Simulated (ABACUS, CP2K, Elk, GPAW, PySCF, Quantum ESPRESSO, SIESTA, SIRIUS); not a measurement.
Cost and result for the bulk modulus of Rh

Symmetry: Fm-3m, No. 225, cubic system. The conventional cell has a = 3.796 Å, b = 3.796 Å, c = 3.796 Å, α = 90.00°, β = 90.00°, γ = 90.00°. Rh (site symmetry m-3m) has 12 Rh at 2.68 Å as nearest neighbours.

```tsv
rung	level	program and potentials	cutoff (eV)	k mesh	smearing	spin	core time	chip	bulk modulus (GPa)	notes
LDA	LDA	Quantum ESPRESSO, GBRV 1.5 LDA	612	12 × 12 × 12	fermi-dirac 0.05	off	51 s	Arm Neoverse V2	320.2	-
GGA	PBEsol	GPAW, PAW data sets generated for this functional	600	12 × 12 × 12	fermi-dirac 0.05	off	-	Arm Neoverse V2	290.5	-
GGA	PBEsol	Quantum ESPRESSO, GBRV 1.5 PBEsol	612	12 × 12 × 12	fermi-dirac 0.05	off	53 s	Arm Neoverse V2	297.1	-
GGA	PBEsol	ABACUS, PseudoDojo NC SR 0.4.1 PBEsol standard, plane waves	1211	12 × 12 × 12	fermi-dirac 0.05	off	-	Intel Xeon Platinum 8488C Sapphire Rapids	296.5	-
LDA	LDA	SIRIUS, all-electron FP-LAPW, apw+lo standard	-	12 × 12 × 12	fermi-dirac 0.05	off	-	Arm Neoverse V2	(a)	-
GGA + dispersion	PBE+D4	SIRIUS, all-electron FP-LAPW, apw+lo standard	-	12 × 12 × 12	fermi-dirac 0.05	off	-	Intel Xeon Platinum 8559C Emerald Rapids	289.6	-
GGA	PBEsol	SIRIUS, all-electron FP-LAPW, apw+lo standard	-	12 × 12 × 12	fermi-dirac 0.05	off	-	Arm Neoverse V1	299.5	-
GGA	PBEsol	Elk, all-electron APW+lo, large basis	-	12 × 12 × 12	fermi-dirac 0.05	off	-	Arm Neoverse V2	(b)	-
GGA	PBE	Elk, all-electron APW+lo, large basis	-	12 × 12 × 12	fermi-dirac 0.05	off	-	Arm Neoverse V1	(c)	-
GGA	PBEsol	SIESTA, files PseudoDojo sr-pbesol-0.4.1-standard, DZP (energy shift 0.003 Ry; two zetas on semicore shells)	-	12 × 12 × 12	fermi-dirac 0.05	off	-	Intel Xeon Platinum 8488C Sapphire Rapids	287.8	atomic basis
GGA	PBE	SIESTA, files PseudoDojo sr-pbe-0.4.1-standard, DZP (energy shift 0.003 Ry; two zetas on semicore shells)	-	12 × 12 × 12	fermi-dirac 0.05	off	-	Arm Neoverse V1	254.5	atomic basis
GGA	AM05	Quantum ESPRESSO, PseudoDojo 0.4 FR PBE standard	1197	12 × 12 × 12	fermi-dirac 0.05	SOC, no magnetisation	5.8 min	INTEL XEON PLATINUM 8581C Emerald Rapids	295.8	potentials made for PBE
LDA	LDA	PySCF, DZVP-MOLOPT-SR/GTH-PBE (potentials made for PBE)	-	4 × 4 × 4	fermi-dirac 0.05	off	-	Intel Xeon Platinum 8259CL Skylake/Cascade Lake	329.3	coarse mesh; atomic basis; potentials made for PBE
LDA	LDA	CP2K, GTH_POTENTIALS Rh GTH-PADE-q17; TZVP-MOLOPT-PBE-GTH basis	-	12 × 12 × 12	fermi-dirac 0.1	off	-	AMD EPYC 7R43 Zen 3	311.5	atomic basis
meta-GGA	r2SCAN	CP2K, POTENTIAL_UZH Rh GTH-SCAN-q17; TZVP-MOLOPT-SCAN-GTH basis	-	12 × 12 × 12	fermi-dirac 0.05	off	-	Arm Neoverse V2	273.7	atomic basis
```

Times are single runs on shared hosts and different chips, so they are rough; meshes, cutoffs and the tasks' sizes weigh on the time. Task: equation of state. Smearing widths are in eV. The cell comes from a database and isn't always the measured one. For a metal such meshes aren't converged. Meshes differ between rows, which moves values too. Meshes are those of the run's cell of 1 atom unless a note names another. Runs on faulty files, with rough fits or with known faults for this quantity aren't shown.

Q: Estimate the values left out from the other rows.

A: (a) 326.4 GPa; (b) 296.6 GPa; (c) 258.8 GPa.

Quantum ESPRESSO was version 7.5.
